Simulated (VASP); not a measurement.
# HfB (P1) in VASP: a series of runs

One crystal, HfB, is run at these levels: PBE, PBEsol; tasks: relaxation of cell and atoms, relaxation of the atoms.

Everything below comes from runs of VASP 6.6.1. Logs are shortened: lines on timing, memory, paths and dates and some standing lists are left out, and cuts for length are marked.

### 1 The undisturbed crystal

The typed cell holds 2 atoms: a = 3.267 Å, b = 3.267 Å, c = 3.267 Å, α = 60.00°, β = 60.00°, γ = 60.00°.

### 2 Relaxation of cell and atoms, PBE (atom 2 moved 0.45 Å)

The input, INCAR:

```
PREC = Accurate ; ENCUT = 600
EDIFF = 1E-6 ; ISMEAR = 0
SIGMA = 0.05 ; LREAL = False
LASPH = True ; NELM = 100
ALGO = Normal ; ISIF = 3
LWAVE = False ; LCHARG = False
GGA = PE ; IBRION = 2
NSW = 60 ; EDIFFG = -0.005
```

The input, KPOINTS:

```
regular mesh
0
Gamma
  10 10 10
```

The input, POSCAR:

```
HfB
1.0
    0.0000000000      2.3100000000      2.3100000000
    2.3100000000      0.0000000000      2.3100000000
    2.3100000000      2.3100000000      0.0000000000
Hf B
1 1
Direct
    0.4930353800      0.4416160100      0.5768039400
    0.0069646200      0.0583839900      0.9231960600
```

Potentials or basis: VASP PAW PBE potentials, release 64 (Hf_pv, B).

On the command line:

```sh
cat potpaw_PBE.64/Hf_pv/POTCAR potpaw_PBE.64/B/POTCAR > POTCAR
mpirun -np 1 vasp_std > vasp.out
```

OUTCAR:

```text
PREC = Accurate
   ENCUT = 600
   EDIFF = 1E-6
   ISMEAR = 0
   LREAL = False
   LASPH = True
   NELM = 100
   ISIF = 3
   GGA = PE
   IBRION = 2
   NSW = 60
   EDIFFG = -0.005

 ion  position               nearest neighbor table
   1  0.493  0.442  0.577-   2 2.01   2 2.04   2 2.27   2 2.44   2 2.63   2 2.65
   2  0.007  0.058  0.923-   1 2.01   1 2.04   1 2.27   1 2.44   1 2.63   1 2.65

  LATTYP: Found a face centered cubic cell.
 ALAT       =     4.6200000000

  Lattice vectors:

 A1 = (   0.0000000000,   2.3100000000,   2.3100000000)
 A2 = (   2.3100000000,   0.0000000000,   2.3100000000)
 A3 = (   2.3100000000,   2.3100000000,   0.0000000000)

Analysis of symmetry for initial positions (statically):
=====================================================================
 Subroutine PRICEL returns:
 Original cell was already a primitive cell.

 Routine SETGRP: Setting up the symmetry group for a
 face centered cubic supercell.

 Subroutine GETGRP returns: Found  1 space group operations
 (whereof  1 operations were pure point group operations)
 out of a pool of 48 trial point group operations.

The static configuration has the point symmetry C_1 .

Analysis of symmetry for dynamics (positions and initial velocities):
=====================================================================
 Subroutine PRICEL returns:
 Original cell was already a primitive cell.

 Routine SETGRP: Setting up the symmetry group for a
 face centered cubic supercell.

 Subroutine GETGRP returns: Found  1 space group operations
 (whereof  1 operations were pure point group operations)
 out of a pool of 48 trial point group operations.

The dynamic configuration has the point symmetry C_1 .

 Subroutine INISYM returns: Found  1 space group operations
 (whereof  1 operations are pure point group operations),
 and found     1 'primitive' translations

----------------------------------------------------------------------------------------

                                     Primitive cell

  volume of cell :      24.6528

  direct lattice vectors                    reciprocal lattice vectors
     0.000000000  2.310000000  2.310000000    -0.216450216  0.216450216  0.216450216
     2.310000000  0.000000000  2.310000000     0.216450216 -0.216450216  0.216450216
     2.310000000  2.310000000  0.000000000     0.216450216  0.216450216 -0.216450216

  length of vectors
     3.266833329  3.266833329  3.266833329     0.374902772  0.374902772  0.374902772

  position of ions in fractional coordinates (direct lattice)
     0.493035380  0.441616010  0.576803940
     0.006964620  0.058383990  0.923196060

  ion indices of the primitive-cell ions
   primitive index   ion index
                 1           1
                 2           2

----------------------------------------------------------------------------------------

 KPOINTS: regular mesh

Automatic generation of k-mesh.
 Grid dimensions read from file:
 generate k-points for:   10   10   10

 Generating k-lattice:

  Cartesian coordinates                     Fractional coordinates (reciprocal lattice)
    -0.021645022  0.021645022  0.021645022     0.100000000  0.000000000  0.000000000
     0.021645022 -0.021645022  0.021645022     0.000000000  0.100000000  0.000000000
     0.021645022  0.021645022 -0.021645022     0.000000000  0.000000000  0.100000000

  Length of vectors
     0.037490277  0.037490277  0.037490277

  Shift w.r.t. Gamma in fractional coordinates (k-lattice)
     0.000000000  0.000000000  0.000000000

 Subroutine IBZKPT returns following result:
 ===========================================

 Found    504 irreducible k-points:

 Following reciprocal coordinates:
            Coordinates               Weight
  0.000000  0.000000  0.000000      1.000000
  0.100000  0.000000  0.000000      2.000000
  0.000000  0.100000  0.000000      2.000000
  0.000000  0.000000  0.100000      2.000000
  0.100000  0.100000  0.100000      2.000000
  0.200000  0.000000  0.000000      2.000000
[... 16 lines left out ...]
  0.000000  0.100000  0.100000      2.000000
  0.100000  0.000000  0.100000      2.000000
 [... further k-points ...]
   k-points           NKPTS =    504   k-points in BZ     NKDIM =    504   number of bands    NBANDS=     10
   number of dos      NEDOS =    301   number of ions     NIONS =      2
   total plane-waves  NPLWV =  21952
   dimension x,y,z NGX =    28 NGY =   28 NGZ =   28
   dimension x,y,z NGXF=    56 NGYF=   56 NGZF=   56
   ions per type =               1   1
   NGX,Y,Z   is equivalent  to a cutoff of  14.25, 14.25, 14.25 a.u.
   NGXF,Y,Z  is equivalent  to a cutoff of  28.50, 28.50, 28.50 a.u.
 SYSTEM =  unknown system
   PREC   = accura    normal or accurate (medium, high low for compatibility)
   ISTART =      0    job   : 0-new  1-cont  2-samecut
   ICHARG =      2    charge: 1-file 2-atom 10-const
   ISPIN  =      1    spin polarized calculation?
   LNONCOLLINEAR =      F non collinear calculations
   LSORBIT =      F    spin-orbit coupling
   LASPH  =      T    aspherical Exc in radial PAW
   ENCUT  =  600.0 eV  44.10 Ry    6.64 a.u.   6.52  6.52  6.52*2*pi/ulx,y,z
   NELM   =    100;   NELMIN=  2; NELMDL= -5     # of ELM steps
   EDIFF  = 0.1E-05   stopping-criterion for ELM
   LREAL  =      F    real-space projection
   EDIFFG = -.5E-02   stopping-criterion for IOM
   NSW    =     60    number of steps for IOM
   IBRION =      2    ionic relax: 0-MD 1-quasi-New 2-CG
   NFREE  =      1    steps in history (QN), initial steepest desc. (CG)
   ISIF   =      3    stress and relaxation
   ISYM   =      2    0-nonsym 1-usesym 2-fastsym
   POTIM  = 0.5000    time-step for ionic-motion
   TEBEG  =    0.0;   TEEND  =   0.0 temperature during run
   PSTRESS=    0.0 pullay stress
   NELECT =      13.0000    total number of electrons
   NUPDOWN=      -1.0000    fix difference up-down
   EMIN   =  10.00;   EMAX   =-10.00  energy-range for DOS
   EFERMI =   0.00;   METHOD = LEGACY
   ISMEAR =     0;   SIGMA  =   0.05  broadening in eV -4-tet -1-fermi 0-gaus
   EFERMI_NEDOS =   21; number of points for ismear=-14 and -15
   IALGO  =     38    algorithm
   IMIX   =      4    mixing-type and parameters
     AMIX     =   0.40;   BMIX     =  1.00
     AMIX_MAG =   1.60;   BMIX_MAG =  1.00
  volume/ion in A,a.u.               =      12.33        83.18
  Fermi-wavevector in a.u.,A,eV,Ry     =   1.322617  2.499383 23.800871  1.749315
  Thomas-Fermi vector in A             =   2.452285
   LORBIT       =      0    0 simple, 1 ext, 2 COOP (PROOUT), +10 PAW based schemes
   GGA     = PE    functional components
   LHFCALC =     F    Hartree Fock is set to
   AEXX    =    0.0000 exact exchange contribution
   IVDW    =     0    specifies the selected vdW correction
   LEPSILON=     F    determine dielectric tensor
   LRPA    =     F    only Hartree local field effects (RPA)
 conjugate gradient relaxation of ions
 non-spin polarized calculation
 Gauss-broadening in eV      SIGMA  =   0.05
  energy-cutoff  :      600.00
  volume of cell :       24.65
 maximum number of plane-waves:       869
 NGX is ok and might be reduce to    28
   NGX = 13   NGY = 13   NGZ = 13

--------------------------------------- Ionic step        1  -------------------------------------------

 number of electron      13.0000000 magnetization

 Free energy of the ion-electron system (eV)
  ---------------------------------------------------
  ext. energy  EPLUGINS =         0.00000000
  ---------------------------------------------------
  free energy    TOTEN  =       -15.91200684 eV

  energy without entropy =      -15.91092870  energy(sigma->0) =      -15.91146777

------------------------ aborting loop because EDIFF is reached ----------------------------------------

  FORCE on cell =-STRESS in cart. coord.  units (eV):
  Direction    XX          YY          ZZ          XY          YZ          ZX
  --------------------------------------------------------------------------------------
  -------------------------------------------------------------------------------------
  Total        3.9030157      8.7619752      8.1083006     -0.7196200      2.6118759      0.6473867
  in kB      253.6558876    569.4382882    526.9561613    -46.7678987    169.7450787     42.0734773
  external PRESSURE =     450.0167791 kB  Pullay stress =       0.0000000 kB
[... 21 lines left out ...]
  energy  without entropy=      -15.9109287024  energy(sigma->0) =      -15.91146777

--------------------------------------- Ionic step        2  -------------------------------------------

 number of electron      13.0000000 magnetization

 E-fermi :   2.6112     XC(G=0): -10.2634

 val. band max:        2.6107512494   @ k =  -0.2000   0.4000   0.5000
 cond. band min:       2.6116934230   @ k =   0.5000  -0.3000  -0.3000
 fundamental gap:      0.0009421736
 Fermi energy:         2.6112079272

 k-point     1 :       0.0000    0.0000    0.0000
  band No.  band energies     occupation
      1     -28.1000      2.00000
      2     -28.0747      2.00000
      3     -27.9288      2.00000
      4      -5.4243      2.00000
      5       3.5640      0.00000
      6       4.0743      0.00000
      7       4.3931      0.00000
      8       4.5473      0.00000
      9       5.0897      0.00000
     10       5.4657      0.00000
[... 364 lines left out ...]
  FREE ENERGIE OF THE ION-ELECTRON SYSTEM (eV)
  ---------------------------------------------------
  free  energy   TOTEN  =       -17.2425613770 eV

  energy  without entropy=      -17.2406028958  energy(sigma->0) =      -17.24158214

[... ionic steps 4 to 13 ...]

--------------------------------------- Ionic step       14  -------------------------------------------

 number of electron      13.0000001 magnetization

------------------------ aborting loop because EDIFF is reached ----------------------------------------

  FORCE on cell =-STRESS in cart. coord.  units (eV):
  Direction    XX          YY          ZZ          XY          YZ          ZX
  --------------------------------------------------------------------------------------
  -------------------------------------------------------------------------------------
  Total        0.0120950      0.0508378      0.0388562      0.0032020     -0.0046187     -0.0035270
  in kB        0.6861790      2.8841462      2.2044004      0.1816585     -0.2620313     -0.2000944
  external PRESSURE =       1.9249086 kB  Pullay stress =       0.0000000 kB
[... 57 lines left out ...]
  energy  without entropy=      -17.4470775257  energy(sigma->0) =      -17.44897788

--------------------------------------- Ionic step       16  -------------------------------------------

 number of electron      13.0000001 magnetization

 Free energy of the ion-electron system (eV)
  ---------------------------------------------------
  ext. energy  EPLUGINS =         0.00000000
  ---------------------------------------------------
  free energy    TOTEN  =       -17.45089954 eV

  energy without entropy =      -17.44701627  energy(sigma->0) =      -17.44895790

 E-fermi :   4.2532     XC(G=0): -11.6619

 val. band max:        4.2523862474   @ k =   0.0000   0.3000   0.3000
 cond. band min:       4.2532348555   @ k =   0.3000   0.0000   0.3000
 fundamental gap:      0.0008486080
 Fermi energy:         4.2531524677

 k-point     1 :       0.0000    0.0000    0.0000
  band No.  band energies     occupation
      1     -24.7500      2.00000
      2     -24.7446      2.00000
      3     -24.7378      2.00000
      4      -4.8342      2.00000
      5       6.2658      0.00000
      6       6.3171      0.00000
      7       6.4009      0.00000
      8       7.8206      0.00000
      9       7.8518      0.00000
     10       7.8984      0.00000
[... 328 lines left out ...]
  FREE ENERGIE OF THE ION-ELECTRON SYSTEM (eV)
  ---------------------------------------------------
  free  energy   TOTEN  =       -17.4508995407 eV

  energy  without entropy=      -17.4470162671  energy(sigma->0) =      -17.44895790

 reached required accuracy - stopping structural energy minimisation
```

Run time: 15 min. Hardware: 1 thread of Intel Xeon Platinum 8488C (Sapphire Rapids), shared host; peak memory 0.35 GiB.

What came out:

```
Free energy                            : -17.4509 eV
Relaxed volume                         : 14.14 Å³/atom
Relaxed cell                           : a = 3.436 Å, b = 3.424 Å, c = 3.415 Å, α = 59.68°, β = 59.80°, γ = 59.89°
Space group after relaxing (to 0.05 Å) : Fm-3m (No. 225)
Energy gained by relaxing              : 769.4 meV/atom
Ionic steps                            : 16
Pressure after relaxing                : 0.0 GPa
Largest force after relaxing           : 0.003 eV/Å
Band gap on the k mesh                 : none (metal or under the smearing width)
```

Forces in eV/Å, atoms in the order of the input:
```
Hf  -0.001 -0.002  0.002
B    0.001  0.002 -0.002
```

Step by step:
```csv
step,energy change (eV),largest force (eV/Å),pressure (GPa),volume (Å³)
1,0.0000,5.6812,45.00,24.65
2,-0.1658,0.1271,-27.53,38.94
3,-1.3306,0.9801,-9.42,30.47
4,-1.3415,1.1276,-7.21,30.02
5,-1.3431,1.2411,-5.45,29.69
6,-1.5025,0.6284,0.34,28.26
7,-1.5189,0.3419,3.77,27.68
8,-1.5329,0.1556,-1.77,28.57
9,-1.5352,0.0780,-0.35,28.32
10,-1.5378,0.0439,0.04,28.26
11,-1.5382,0.0421,0.25,28.22
12,-1.5388,0.0207,-0.17,28.30
13,-1.5388,0.0190,-0.24,28.31
14,-1.5389,0.0074,0.19,28.24
15,-1.5389,0.0090,0.08,28.26
16,-1.5389,0.0034,0.02,28.27
```

Final structure:
```xyz
2
Lattice="-0.0002 2.4293 2.4296 2.4215 0.0084 2.4207 2.4143 2.4149 0.0146" Properties=species:S:1:pos:R:3 pbc="T T T"
Hf    2.4179    2.4265    2.4323
B     2.4142    2.4148    0.0148
```

Levels at points of the mesh, in eV from the Fermi level:
| k point | band 3 | band 4 | band 5 | band 6 | band 7 | band 8 | band 9 | band 10 |
| --- | --- | --- | --- | --- | --- | --- | --- | --- |
| (0.00, 0.00, 0.00) | -28.99 | -9.09 | 2.01 | 2.06 | 2.15 | 3.57 | 3.60 | 3.65 |
| (0.50, 0.00, 0.00) | -29.04 | -4.58 | -4.48 | -1.12 | -1.05 | 5.60 | 5.70 | 6.48 |
| (0.00, 0.50, 0.00) | -29.04 | -4.57 | -4.44 | -1.17 | -1.08 | 5.63 | 5.73 | 6.52 |
| (0.00, 0.00, 0.50) | -29.05 | -4.56 | -4.41 | -1.18 | -1.13 | 5.67 | 5.73 | 6.54 |
| (0.50, 0.50, 0.50) | -29.04 | -4.58 | -4.48 | -1.12 | -1.05 | 5.60 | 5.70 | 6.48 |
| (0.50, 0.50, 0.00) | -29.15 | -6.33 | -1.22 | -0.75 | 1.95 | 1.99 | 5.41 | 6.78 |
| (0.00, 0.50, 0.50) | -29.15 | -6.34 | -1.22 | -0.75 | 1.91 | 2.03 | 5.41 | 6.79 |
| (0.50, 0.00, 0.50) | -29.15 | -6.33 | -1.22 | -0.75 | 1.95 | 1.99 | 5.41 | 6.78 |

### 3 Relaxation of the atoms, PBEsol (atom 2 moved 0.45 Å)

The input, INCAR:

```
SYSTEM = HfB
PREC = Accurate
ENCUT = 520
EDIFF = 1E-7
ISMEAR = 0
SIGMA = 0.05
LREAL = .False.
LASPH = .True.
NELM = 80
ALGO = Normal
ISIF = 2
LWAVE = .False.
LCHARG = .False.
GGA = PS
IBRION = 2
NSW = 60
EDIFFG = -0.01
```

The input, KPOINTS:

```
regular mesh
0
Gamma
  10 10 10
  0 0 0
```

POSCAR is that of step 2.

Potentials or basis: VASP PAW PBE potentials, release 64 (Hf_pv, B).

On the command line:

```sh
cat potpaw_PBE.64/Hf_pv/POTCAR potpaw_PBE.64/B/POTCAR > POTCAR
mpirun -np 1 vasp_std > vasp.out
```

Run time: 2.3 min. Hardware: 1 thread of Intel Xeon Platinum 8488C (Sapphire Rapids), shared host; peak memory 0.27 GiB.

Results (log left out):

```
Free energy               : -18.2012 eV
Energy gained by relaxing : 613.2 meV/atom
Ionic steps               : 6
Pressure after relaxing   : 24.1 GPa
Band gap on the k mesh    : none (metal or under the smearing width)
```

The path:
| step | energy change (eV) | largest force (eV/Å) | pressure (GPa) |
| --- | --- | --- | --- |
| 1 | 0.0000 | 5.6442 | 38.87 |
| 2 | -1.1706 | 1.1208 | 24.95 |
| 3 | -1.2200 | 0.3665 | 24.22 |
| 4 | -1.2264 | 0.0237 | 24.13 |
| 5 | -1.2264 | 0.0230 | 24.13 |
| 6 | -1.2264 | 0.0004 | 24.13 |

Final structure:
```
CELL_PARAMETERS angstrom
0.00000 2.31000 2.31000
2.31000 0.00000 2.31000
2.31000 2.31000 0.00000
ATOMIC_POSITIONS crystal
Hf 0.50000 0.50001 0.49999
B 0.00000 0.99999 0.00001
```

Levels at points of the mesh, in eV from the Fermi level:
```csv
k point,band 3,band 4,band 5,band 6,band 7,band 8,band 9,band 10
"(0.00, 0.00, 0.00)",-28.22,-9.54,2.18,2.18,2.18,4.01,4.01,4.01
"(0.50, 0.00, 0.00)",-28.29,-5.02,-3.98,-1.35,-1.35,6.54,6.54,7.59
"(0.00, 0.50, 0.00)",-28.29,-5.02,-3.98,-1.35,-1.35,6.54,6.54,7.59
"(0.00, 0.00, 0.50)",-28.29,-5.02,-3.98,-1.35,-1.35,6.54,6.54,7.59
"(0.50, 0.50, 0.50)",-28.29,-5.02,-3.98,-1.35,-1.35,6.54,6.54,7.59
"(0.50, 0.50, 0.00)",-28.48,-6.68,-1.12,-0.87,2.42,2.42,6.26,7.91
"(0.00, 0.50, 0.50)",-28.48,-6.68,-1.12,-0.87,2.42,2.42,6.26,7.91
"(0.50, 0.00, 0.50)",-28.48,-6.68,-1.12,-0.87,2.42,2.42,6.26,7.91
```

Caveat: the PAW data sets were made with another functional, which shifts forces and pressure a little.
